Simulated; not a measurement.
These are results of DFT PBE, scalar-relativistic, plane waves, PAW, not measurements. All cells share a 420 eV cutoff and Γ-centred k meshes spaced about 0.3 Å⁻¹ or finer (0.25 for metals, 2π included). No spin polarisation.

These are static total energies at zero pressure.

Compare these two cells of BaNaH3Pd, each relaxed at this level.

1.

```xyz
12
Lattice="1.9049 -5.7824 0.0000 1.9049 5.7824 0.0000 0.0000 0.0000 9.1146" Properties=species:S:1:pos:R:3 pbc="T T T"
Na    0.0000    0.0000    4.5573
Na    0.0000    0.0000    0.0000
Ba    1.9049    2.5868    6.8359
Ba    1.9049   -2.5868    2.2786
H     1.9049   -1.7682    5.3766
H     1.9049    1.7682    3.7380
H     1.9049    1.7682    0.8193
H     1.9049   -1.7682    8.2953
H     1.9049    5.7207    6.8359
H     1.9049   -5.7207    2.2786
Pd    1.9049   -0.6827    6.8359
Pd    1.9049    0.6827    2.2786
```

2.

```xyz
12
Lattice="4.3468 0.0000 0.0000 0.0000 5.6072 0.0000 0.0000 0.0000 8.3206" Properties=species:S:1:pos:R:3 pbc="T T T"
Na    2.1734    0.0000    8.1694
Na    0.0000    2.8036    0.1513
Ba    0.0000    0.0000    3.0883
Ba    2.1734    2.8036    5.2323
H     0.0000    3.9465    6.4691
H     0.0000    1.6608    6.4691
H     2.1734    4.4644    1.8516
H     2.1734    1.1429    1.8516
H     2.1734    0.0000    4.8496
H     0.0000    2.8036    3.4710
Pd    0.0000    0.0000    6.3016
Pd    2.1734    2.8036    2.0190
```

Problem. Which would you expect to be lower, and how large is the difference?

Solution. Cell 2 is lower, by 40 meV/atom. Cell 1 has space group Cmcm (No. 63), 16.7 Å³/atom and a gap of 0.98 eV on its mesh; cell 2 has space group Pmmn (No. 59), 16.9 Å³/atom and a gap of 0.46 eV. Counting H atoms around Ba, Na and Pd (those within 1.25 times the shortest such distance or 1.15 times the sum of covalent radii, 1.27 where that leaves under three; a plus sign parts nearer from farther groups), cell 1 has Ba 4+5, Na 2+4, Pd 2+2 and cell 2 has Ba 8, Na 2, Pd 2. In cell 1, Na has 2 H at 2.28 Å, 4 H at 2.73 Å, 4 Pd at 3.05 Å, 2 Na at 3.81 Å and 6 Ba at 3.92–3.94 Å; around Ba lie 4 H at 2.79 Å, 5 H at 3.13–3.26 Å, 3 Pd at 3.15–3.27 Å, 2 Ba at 3.81 Å and 6 Na at 3.92–3.94 Å; H on a site of symmetry m is surrounded by 1 Pd at 1.82 Å, 2 Na at 2.73 Å, 2 Ba at 2.79 Å, 3 H at 2.92–2.94 Å and 1 Ba at 3.20 Å; Pd has 2 H at 1.82 Å, 2 H at 2.00 Å, 4 Na at 3.05 Å and 3 Ba at 3.15–3.27 Å; 1 more site not described. In cell 2, Na is surrounded by 2 H at 2.31 Å, 2 Pd at 2.87 Å, 5 H at 3.22–3.32 Å, 2 Pd at 3.55 Å, 4 Na at 3.56 Å and 4 Ba at 3.90–4.06 Å; Ba is surrounded by 8 H at 2.75–2.83 Å, 1 Pd at 3.21 Å, 4 Pd at 3.71 Å, 2 H at 3.77 Å and 4 Na at 3.90–4.06 Å; H on a site of symmetry m has 1 Pd at 1.67 Å, 1 H at 2.29 Å, 1 Na at 2.31 Å, 2 Ba at 2.75 Å, 4 H at 3.18–3.32 Å and 2 Na at 3.22 Å; around Pd lie 2 H at 1.67 Å, 2 H at 2.61 Å, 2 Na at 2.87 Å, 1 Ba at 3.21 Å, 2 Na at 3.55 Å and 4 Ba at 3.71 Å; 1 more site not described. Both come from trial cells of a structure search. A measured cell (COD), relaxed alike to P6_3/mmc, lies 72 meV/atom below the lower of the two.

Kohn–Sham gaps at this level usually fall short of measured ones. With hydrogen, zero-point motion can shift such differences by 10 meV/atom or more. With atoms moved at random, cell 1 and cell 2 went lower on a coarse mesh, which no converged run confirmed.

Cost: 3 of the runs behind this (PBE cell relaxation; inputs of 12 atoms) needed 33 s to 5.5 min of wall time each, on one thread of Intel Xeon Platinum 8488C (Sapphire Rapids). Launch command: `dft run input.yaml --threads 1 --pin off --max-ram 2560MiB --backend cpu --events-out ev --progress --plain --runs-dir out`. The hosts were shared with other jobs. The program was a development build.
